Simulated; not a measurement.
Starting structure of a cell relaxation (symmetry kept):

```
Sc Cu O
1.0
     1.58354    0.91425    5.59086
    -1.58354    0.91425    5.59086
     0.00000   -1.82851    5.59086
Sc Cu O
1 1 2
Direct
  0.50000 0.50000 0.50000
  0.00000 0.00000 0.00000
  0.10674 0.10674 0.10674
  0.89326 0.89326 0.89326
```

Method: DFT LDA, scalar-relativistic, plane waves, PAW.

Cutoff 420 eV; k points 12×12×12 on the computed 4-atom cell (Γ-centred); Gaussian smearing, width 0.02 eV; no spin polarisation.

Q: What does it relax to?

A: The volume falls by 0.01 Å³/atom to 12.13 Å³/atom, and the energy changes by under 0.1 meV/atom. Final structure:
```yaml
crystal:
  lattice:
    - [1.58367, 0.91433, 5.58552]
    - [-1.58367, 0.91433, 5.58552]
    - [0.00000, -1.82866, 5.58552]
  atoms:
    - { symbol: Sc, position: [0.50000, 0.50000, 0.50000] }
    - { symbol: Cu, position: [0.00000, 0.00000, 0.00000] }
    - { symbol: O, position: [0.10672, 0.10672, 0.10672] }
    - { symbol: O, position: [0.89328, 0.89328, 0.89328] }
```

Cost: 1 run of about 1.2 core-minutes, on Arm Neoverse V1 (shared hosts).